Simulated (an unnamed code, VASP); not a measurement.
Given: the input of a run of the unnamed code on CsH.

Contents of input.yaml:

```yaml
crystal:
  lattice:
    - [3.81840854, 0.0, 0.0]
    - [0.0, 3.81840854, 0.0]
    - [0.0, 0.0, 3.81840854]
  atoms:
    - { symbol: Cs, position: [0.0, 0.0, 0.0] }
    - { symbol: H, position: [0.5, 0.5, 0.5] }
hamiltonian:
  xc: pbe
  pseudopotentials: { kind: paw }
kpoints:
  mp_grid: { grid: [7, 7, 7] }
scf:
  occupations: { method: fermi_dirac, width: 0.05 }
output:
  forces: true
  stress: true
  eigenvalues: true
```

Potentials or basis: unnamed-code PAW.

The run is started by

```console
$ dft run input.yaml --threads 1 --pin off --max-ram 3584MiB --backend cpu --events-out ev --progress --plain --runs-dir out
```

Task: Set up the same calculation for VASP 6.6.1. Potentials there: VASP PAW PBE potentials, release 64 (Cs_sv, H).

Result: As run (the cutoff follows the program's own potentials):

INCAR

```
PREC = Accurate
ENCUT = 520
EDIFF = 1E-7
ISMEAR = -1
SIGMA = 0.05
LREAL = F
LASPH = T
NELM = 60
ALGO = Normal
ISIF = 2
LWAVE = F
LCHARG = T
GGA = PE
LELF = T
LVHAR = T
NBANDS = 12
```

KPOINTS

```
Automatic mesh
0
Gamma
  7 7 7
```

The input POSCAR:

```
CsH
1.0
    3.8184085400      0.0000000000      0.0000000000
    0.0000000000      3.8184085400      0.0000000000
    0.0000000000      0.0000000000      3.8184085400
Cs H
1 1
Direct
    0.0000000000      0.0000000000      0.0000000000
    0.5000000000      0.5000000000      0.5000000000
```

Potentials or basis: VASP PAW PBE potentials, release 64 (Cs_sv, H).

The run is started by

```sh
$ cat potpaw_PBE.64/Cs_sv/POTCAR potpaw_PBE.64/H/POTCAR > POTCAR
$ mpirun -np 1 vasp_std > vasp.out
```

Both were run:

|  | VASP | unnamed code | unnamed code less VASP |
| --- | --- | --- | --- |
| gap on the k mesh at the Fermi level (eV) | 3.05 | 3.07 | +0.026 |
| least direct gap on the mesh (eV) | 3.17 | 3.18 | +0.013 |
| pressure (GPa) | 0.4 | 0.4 | -0.04 |

With one functional, cell and mesh, what is left measures potentials, basis and numerics.

Caveats: spin-orbit coupling is left out, which moves the levels of the heavy elements; an odd mesh through Γ misses points on the zone boundary, where band edges often lie (VASP); odd divisions of the mesh miss points on the zone boundary, where band edges often lie, so the gap on the mesh can be too wide (unnamed code).

Cost of the runs:

- unnamed code: 0.88 s of wall time on 1 thread of an Intel Xeon at 2.3 GHz, started by `dft run input.yaml --threads 1 --pin off --max-ram 3584MiB --backend cpu --events-out ev --progress --plain --runs-dir out`.

Each time is that of a single run on a host shared with other jobs, which can slow it. A time includes anything else that the run computed. The unnamed code was a development build.
